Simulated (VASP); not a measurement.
Input of a VASP 6.6.1 run:

Contents of INCAR:

```
SYSTEM = HgS
ALGO = Fast
EDIFF = 1E-7
ENCUT = 520
GGA = PS
ISIF = 2
ISMEAR = 0
LASPH = .TRUE.
LCHARG = .FALSE.
LREAL = .FALSE.
LWAVE = .FALSE.
NBANDS = 16
NELM = 100
PREC = Accurate
SIGMA = 0.15
```

The input KPOINTS:

```
k-points
0
G
  16 16 16
  0 0 0
```

The input POSCAR:

```
HgS
1.0
    0.0000000000      3.2878568491      2.3245147923
    3.2878568491      0.0000000000      2.3245147923
    3.2878568491      3.2878568491      0.0000000000
Hg S
1 1
Direct
    0.0000000000      0.0000000000      0.0000000000
    0.7500000000      0.7500000000      0.7500000000
```

Potentials or basis: VASP PAW PBE potentials, release 64 (Hg, S).

Command:

```sh
$ cat potpaw_PBE.64/Hg/POTCAR potpaw_PBE.64/S/POTCAR > POTCAR
$ mpirun -np 1 vasp_std > vasp.out
```

Q: What does it give for the band gap on the k mesh?

A: None (metal or under the smearing width).

Q: What does it give for the pressure?

A: -2.2 GPa.

Stress tensor (GPa, compression positive):
```
-3.53  0.00  0.00
 0.00 -3.53  0.00
 0.00  0.00  0.42
```

Caveat: the PAW data sets were made with another functional, which shifts forces and pressure a little. The run has no spin-orbit coupling, so splittings on Hg are missing.

Run time: the PBEsol single point behind this (2 atoms in its input) needed 3.1 min (wall time) on one MPI rank of AMD EPYC 9R14 (Zen 4). The host was shared, so the time is rough.
